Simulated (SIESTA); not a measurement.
The system is CuO (Tenorite).

```
Cu O
1.0
     2.34185   -1.71130    0.00000
     2.34185    1.71130    0.00000
    -0.85003    0.00000    5.05787
Cu O
2 2
Direct
  0.50000 0.00000 0.50000
  0.00000 0.50000 0.00000
  0.41840 0.58160 0.75000
  0.58160 0.41840 0.25000
```

Program: SIESTA 5.4.2. Alike in all runs: task band structure; no spin polarisation; cell as given; k mesh 10 × 10 × 5; smearing fermi-dirac 0.05 eV; grid cutoff 800 Ry.

Task: Order these runs on this cell by their pressure, lowest first.
A. level RPBE; potentials or basis PseudoDojo 0.4 standard (PBE files), DZP (energy shift 0.003 Ry; two zetas on semicore shells); energy shift 0.003 Ry
B. level PBE; potentials or basis PseudoDojo 0.4 standard (PBE files), TZP (energy shift 0.003 Ry; two zetas on semicore shells); energy shift 0.003 Ry
C. level PBE; potentials or basis PseudoDojo 0.4 standard (PBE files), DZ (energy shift 0.01 Ry); energy shift 0.01 Ry

Result: C (-7.0 GPa), B (6.1 GPa), A (12.5 GPa).

Caveats: the basis of atomic orbitals isn't converged, which shifts pressures, moduli and gaps; the run has no spin polarisation; short orbitals over semicore shells can move pressures by several GPa (some runs); the potentials were made for another functional, which shifts forces and pressure (some runs); the basis has no polarisation orbitals (some runs); semicore shells carry a single zeta, which can move pressures by several GPa and volumes by a few percent (some runs).

Wall times with 4 atoms in the input: PBE band structure (2 runs), 13 to 61 s each; RPBE band structure, 44 s. They ran on one thread of Intel Xeon 6975P-C (Granite Rapids). Launch command of the longest: `siesta CuO.fdf > CuO.out 2>&1`. The times give a sense of scale, and aren't a controlled comparison. The hosts were shared, so the times are rough.
